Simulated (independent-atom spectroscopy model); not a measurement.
**Photoelectron survey of Y₂Si₂O₇**

Material: Y₂Si₂O₇, density 4.042 g/cm³ (from a cell in the Crystallography Open Database). Simulated survey. Each area is atoms × Dirac-Hartree-Slater cross section × dipole angular factor (unpolarised light) × TPP-2M mean free path, with flat transmission and tabulated elemental binding energies, so there are no chemical shifts. The TPP-2M gap parameter is set to 0, which shortens the paths if the solid is an insulator. Listed are full shells bound by more than 14 eV, with kinetic energy above 150 eV and area above 1 % of the strongest (a doublet is listed only if both partners pass the cuts on binding and kinetic energy, and then whole if its stronger partner passes 1 %); Auger lines and the 2s levels of N, O and F are left out, and shallow levels are bands in real solids.

Input settings:

```yaml
task: "xps"
elements: ["Y", "Si", "O"]
counts: [2, 2, 7]
density: 4.042   # g/cm^3
photon_energy: 1486.7   # eV
source_analyser_angle: 54.7   # deg
valence_electrons: 56
tpp_gap_parameter: 0.0   # eV
```

Conditions: photon energy 1486.7 eV, 54.7° between source and analyser.

| binding energy (eV) | assignment | relative intensity |
| --- | --- | --- |
| 23.1 | Y 4p3/2 | 8.1 |
| 24.4 | Y 4p1/2 | 4.2 |
| 43.8 | Y 4s | 4.4 |
| 99.2 | Si 2p3/2 | 7.0 |
| 99.8 | Si 2p1/2 | 3.6 |
| 149.7 | Si 2s | 12.2 |
| 155.8 | Y 3d5/2 | 44.3 |
| 157.7 | Y 3d3/2 | 30.5 |
| 298.8 | Y 3p3/2 | 55.1 |
| 310.6 | Y 3p1/2 | 28.1 |
| 392.0 | Y 3s | 21.8 |
| 532.0 | O 1s | 100.0 |
